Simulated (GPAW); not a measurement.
Runs of GPAW 26.7.0 on Si. It takes space group Fd-3m (No. 227, cubic). Conventional cell: a = 5.444 Å, b = 5.444 Å, c = 5.444 Å, α = 90.00°, β = 90.00°, γ = 90.00°. Si (site symmetry -43m) is surrounded by 4 Si at 2.36 Å. 

| task | level | potentials or basis | cell | k mesh | cutoff (eV) | smearing | response ecut | frequency | extrapolate | qp bands | integrate gamma | mesh quality | gap on the mesh (eV) | pressure (GPa) | relaxed volume (Å³/atom) |
| --- | --- | --- | --- | --- | --- | --- | --- | --- | --- | --- | --- | --- | --- | --- | --- |
| relaxation of cell and atoms | PBEsol+D4 | PAW data sets generated in the run's folder for this functional, pw | relaxed | 8 × 8 × 8 | 600 | fermi-dirac 0.05 eV | - | - | - | - | - | not flagged | (b) | 0.0 | 19.82 |
| relaxation of cell and atoms | PBEsol+D3(BJ)+ATM | PAW data sets generated in the run's folder for this functional, pw | relaxed | 8 × 8 × 8 | 600 | fermi-dirac 0.05 eV | - | - | - | - | - | not flagged | 0.48 | 0.0 | 19.72 |
| relaxation of cell and atoms | PBEsol+D3 | PAW data sets generated in the run's folder for this functional, pw | relaxed | 8 × 8 × 8 | 600 | fermi-dirac 0.05 eV | - | - | - | - | - | not flagged | 0.50 | 0.0 | (c) |
| relaxation of cell and atoms | PBEsol | PAW data sets generated in the run's folder for this functional, pw | relaxed to 10 GPa | 8 × 8 × 8 | 600 | fermi-dirac 0.05 eV | - | - | - | - | - | not flagged | (a) | 10.0 | - |
| relaxation of cell and atoms | PBEsol | PAW data sets generated in the run's folder for this functional, pw | relaxed to 30 GPa | 8 × 8 × 8 | 600 | fermi-dirac 0.05 eV | - | - | - | - | - | not flagged | 0.12 | 30.0 | - |
| relaxation of cell and atoms | PBEsol | PAW data sets generated in the run's folder for this functional, pw | relaxed to 20 GPa | 8 × 8 × 8 | 600 | fermi-dirac 0.05 eV | - | - | - | - | - | not flagged | 0.23 | 20.0 | - |
| relaxation of cell and atoms | PBEsol | PAW data sets generated in the run's folder for this functional, pw | relaxed to 2 GPa | 8 × 8 × 8 | 600 | fermi-dirac 0.05 eV | - | - | - | - | - | not flagged | 0.48 | 2.0 | - |
| single point | LDA | the program's PAW data sets (release 1.2.1) made for this functional, pw | as given | 7 × 7 × 7 | 450 | fermi-dirac 0.05 eV | - | - | - | - | - | not flagged | 0.48 | -1.9 | - |
| relaxation of cell and atoms | PBEsol+D3(BJ) | PAW data sets generated in the run's folder for this functional, pw | relaxed | 8 × 8 × 8 | 600 | fermi-dirac 0.05 eV | - | - | - | - | - | not flagged | 0.48 | 0.1 | 19.68 |
| relaxation of cell and atoms | PBEsol | PAW data sets generated in the run's folder for this functional, pw | relaxed to 5 GPa | 8 × 8 × 8 | 600 | fermi-dirac 0.05 eV | - | - | - | - | - | not flagged | (d) | 5.0 | - |

Alike in all rows: no spin polarisation.

**Question.** Fill in the values left out.

**Answer.** (a) 0.36; (b) 0.49; (c) 19.97; (d) 0.44.

Caveats: the real-space grid changes only in steps as the cell moves (some runs); the volume moved by over 15 % at a fixed basis, so the end points are rough (some runs); the cutoff is short for stress and forces, so pressures can be off by a GPa or more (some runs); an odd mesh through Γ misses points on the zone boundary, where band edges often lie (some runs).

Runs at the PBE level aren't shown here.

Run times: 10 timed runs behind this (inputs of 2 atoms) took 3.2 to 63 s of wall time each (median 35 s), on one thread of Arm Neoverse V2 or Intel Xeon at 2.5 GHz (Skylake/Cascade Lake). Of these: LDA single point, 3.2 s; PBEsol cell relaxation (5 runs), 23 to 35 s each; PBEsol+D3 cell relaxation, 53 s; PBEsol+D3(BJ) cell relaxation, 59 s; PBEsol+D4 cell relaxation, 63 s. This isn't a like-for-like benchmark. The hosts were shared with other jobs, which can slow a run.
